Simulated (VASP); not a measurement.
SiC (Moissanite 3C):

```
Si C
1.0
     0.00000    2.17900    2.17900
     2.17900    0.00000    2.17900
     2.17900    2.17900    0.00000
Si C
1 1
Direct
  0.00000 0.00000 0.00000
  0.75000 0.75000 0.75000
```

Base run:

```yaml
Program: VASP 6.6.1
Functional: HSE06
Potentials_or_basis: VASP PAW PBE potentials, release 64 (Si, C)
Cutoff: 520 eV
k_mesh: 8 × 8 × 8
Occupations: gaussian, width 0.02 eV
Spin: no spin polarisation
```

Its results: band gap on the k mesh 2.25 eV, indirect (least direct gap 5.75 eV); pressure -1.8 GPa.

Problem. The run is repeated on the same cell with these changes: functional from HSE06 to HSE03. What comes out?

Solution. Band gap on the k mesh 2.03 eV, indirect (least direct gap 5.51 eV); pressure -1.4 GPa.

Caveats: the PAW data sets were made with another functional, which shifts forces and pressure a little.

Wall times with 2 atoms in the input: HSE06 band structure, 4.1 min; HSE03 band structure, 5.6 min. They ran on 4 MPI ranks of Intel Xeon Platinum 8488C (Sapphire Rapids). This isn't a like-for-like benchmark. The hosts were shared with other jobs, which can slow a run.
